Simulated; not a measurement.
Question: Write an input for a full relaxation of cell and atoms of LaAl2Ge2 with PBE (scalar-relativistic), a cutoff of 420 eV (density cutoff 4 times that), a Γ-centred 6×6×4 mesh and Gaussian smearing of 0.05 eV, without spin polarisation. Stop at forces under 0.03 eV/Å and stress under 0.3 GPa, or after 60 steps. Forces, stress and eigenvalues are wanted. The structure:
```
CELL_PARAMETERS angstrom
4.3112753484 0.0000000000 0.0000000000
-2.1556376742 3.7336739744 0.0000000000
0.0000000000 0.0000000000 7.0362991745
ATOMIC_POSITIONS crystal
La 0.0000000000 0.0000000000 0.0000000000
Al 0.3333333333 0.6666666667 0.6387000000
Al 0.6666666667 0.3333333333 0.3613000000
Ge 0.3333333333 0.6666666667 0.2719200000
Ge 0.6666666667 0.3333333333 0.7280800000
```

Answer: 
```yaml
crystal:
  lattice:
    - [4.3112753484, 0.0, 0.0]
    - [-2.1556376742, 3.7336739744, 0.0]
    - [0.0, 0.0, 7.0362991745]
  atoms:
    - { symbol: La, position: [0.0, 0.0, 0.0] }
    - { symbol: Al, position: [0.3333333333, 0.6666666667, 0.6387] }
    - { symbol: Al, position: [0.6666666667, 0.3333333333, 0.3613] }
    - { symbol: Ge, position: [0.3333333333, 0.6666666667, 0.27192] }
    - { symbol: Ge, position: [0.6666666667, 0.3333333333, 0.72808] }
basis:
  ecutwfc: 420
  ecutrho_ratio: 4
kpoints:
  mp_grid: { grid: [6, 6, 4] }
hamiltonian:
  xc: pbe
scf:
  occupations: { method: gaussian, width: 0.05 }
output:
  forces: true
  stress: true
  eigenvalues: true
relax:
  f_tol: 0.03
  max_steps: 60
  cell: { stress_tol: 0.3 }
```

Launched as:
```sh
dft run input.yaml --threads 4 --pin off --max-ram 8192MiB --backend cpu --events-out ev --progress --plain --runs-dir out
```

Run as written, it has 45 valence electrons, 2273 plane waves at Γ (in the final cell), 12 symmetry operations and 24 irreducible k-points; it took 23 SCF iterations in all. It ran for 6.6 s on 4 threads of Arm Neoverse V1, with other jobs on the host, peak memory 0.5 GiB.

The chain of runs began from a cell as deposited in COD, expanded in volume.
